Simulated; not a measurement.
SrGaSiH: moving Sr off its site

SrGaSiH, P3m1, a = 4.149 Å, c = 4.844 Å. The structure is a COD entry; whether it is the stable form wasn't checked. The program: PBEsol, PAW, 420 eV, Γ-centred 12×12×8 mesh on 4 atoms, Gaussian smearing 0.03 eV; no spin polarisation.

```xyz
4
Lattice="4.1492 0.0000 0.0000 -2.0746 3.5933 0.0000 0.0000 0.0000 4.8438" Properties=species:S:1:pos:R:3 pbc="T T T"
Sr    0.0000    0.0000    4.8267
Ga    2.0746    1.1978    2.6487
Si    0.0000    2.3956    2.1519
H     2.0746    1.1978    4.4047
```

Atom 1 (Sr) moves by x along the unit vector (0.000, -0.985, -0.173), with its periodic images; all else is held. y is the free energy of the cell over the start, F the force along the path summed over the moved atoms.

```
 x (Å) y (meV) F (eV/Å)
-0.300        ?         ?
-0.200     72.9      0.71
-0.100     18.9      0.37
 0.000      0.0      0.00
 0.100     20.9     -0.43
 0.200     89.2     -0.96
 0.300    216.4     -1.62
```

Problem. Fit y = c2 x² + c3 x³ + c4 x⁴ to the energies of the other rows, give the force constant, and predict energy and force of the missing row.

Solution. Least squares on the rows shown. y = 1969.7 x² + 1020.1 x³ + 1429.3 x⁴. The force constant is 2 c2 = 3.94 eV/Å² (for all images moving together, not for a lone atom). The force −dy/dx at the missing row is 1.06 eV/Å (computed 1.04). At x = -0.300 the fit asked for gives 161.3 meV. The run gave 160.1 meV, so the fit is 1.2 meV too high, a small miss on the scale of the series.

Cost: 7 runs of about 11 core-minutes in all, on Intel Xeon Processor @ 2.50GHz (Skylake/Cascade Lake) (shared hosts).